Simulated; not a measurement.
All cells below were computed with r2SCAN (plane-wave PAW, no spin polarisation, atoms fixed as given).

Question: Which of them gave these results: gap on the mesh 4.24 eV, pressure -11.3 GPa, largest force 0.00 eV/Å, largest positive Bader charge +1.55 e?
A.
YSe (500 eV, 5×6×6 mesh on the cell that ran, as a rule the primitive one, fermi-dirac 0.1 eV)
```
CELL_PARAMETERS angstrom
-0.05761 2.88916 2.85293
2.77982 0.03444 2.76088
2.78721 2.80450 0.02704
ATOMIC_POSITIONS crystal
Y 0.51252 0.47990 0.51017
Se 0.02192 0.99964 0.98451
```
B.
CaO (500 eV, 9×9×9 mesh on the cell that ran, as a rule the primitive one, fermi-dirac 0.054 eV)
```
Ca O
1.0
     0.00000    2.50179    2.50179
     2.50179    0.00000    2.50179
     2.50179    2.50179    0.00000
Ca O
1 1
Cartesian
  0.0000 0.0000 0.0000
  2.5018 2.5018 2.5018
```
C.
KCl (500 eV, 4×4×3 mesh on the cell that ran, as a rule the primitive one, fermi-dirac 0.1 eV)
```
K Cl
1.0
    -3.28649    0.01092    3.29774
     3.28448    0.00320    3.29573
    -0.00773    6.58183    0.01412
K Cl
2 2
Direct
  0.99322 0.02847 0.99578
  0.47525 0.44169 0.50714
  0.05199 0.04435 0.49659
  0.45698 0.54419 0.98984
```

Answer: B. The others gave KCl: gap 5.62 eV, -0.7 GPa; YSe: no gap, 7.7 GPa.

Origins: CaO, a database entry at a rescaled volume; KCl, a known structure type with other elements, at an estimated volume; YSe, a known structure type with other elements, at an estimated volume. Caveats for one or more cells: atoms or cell far from equilibrium; an odd or shifted mesh can miss the band edges, so this level's true gap may be smaller; many states at the Fermi level without spin polarisation, so a magnetic state may lie lower; the k mesh is coarse if the cell is a metal.

Cost: 3 timed runs behind this (inputs of 2 to 4 atoms) took 11 to 29 s of wall time each, on one thread (processor not recorded). The program was a development build.
